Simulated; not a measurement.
Straining TiOs

Method: DFT PBEsol, scalar-relativistic, plane waves, PAW. (420 eV cutoff, 18×18×18 k-mesh, Gaussian smearing of 0.10 eV, no spin polarisation)

Reference structure (relaxed):

```
CELL_PARAMETERS angstrom
3.06207 0.00000 0.00000
0.00000 3.06207 0.00000
0.00000 0.00000 3.06207
ATOMIC_POSITIONS crystal
Ti 0.50000 0.50000 0.50000
Os 0.00000 0.00000 0.00000
```

Deformation: all cell vectors scaled alike, the atoms relaxed, all within the symmetry that the strain leaves. Energies are extrapolated to zero smearing.

Spin–orbit coupling is left out, which can shift energies with elements as heavy as these.

```csv
strain (%),ΔE (meV/atom),a (Å),b (Å),c (Å)
-3.0,105.8,2.970,2.970,2.970
-2.0,45.4,3.001,3.001,3.001
-1.0,10.9,3.031,3.031,3.031
+0.0,0.0,3.062,3.062,3.062
+1.0,10.6,3.093,3.093,3.093
+2.0,40.6,3.123,3.123,3.123
+3.0,88.2,3.154,3.154,3.154
```

Task: What stiffness (1/V) d²E/dε² at zero strain does a cubic fit over all points give?

Result: A cubic fit gives (1/V) d²E/dε² = 2407 GPa at zero strain (nine times the bulk modulus at fixed shape).

Timing: 7 of the runs behind this (PBEsol single point; inputs of 2 atoms) took 4.7 to 7.3 s of wall time each (median 4.9 s), on one thread of AMD EPYC 7R43 (Zen 3) or Arm Neoverse V2. The hosts were shared with other jobs. The program was a development build.
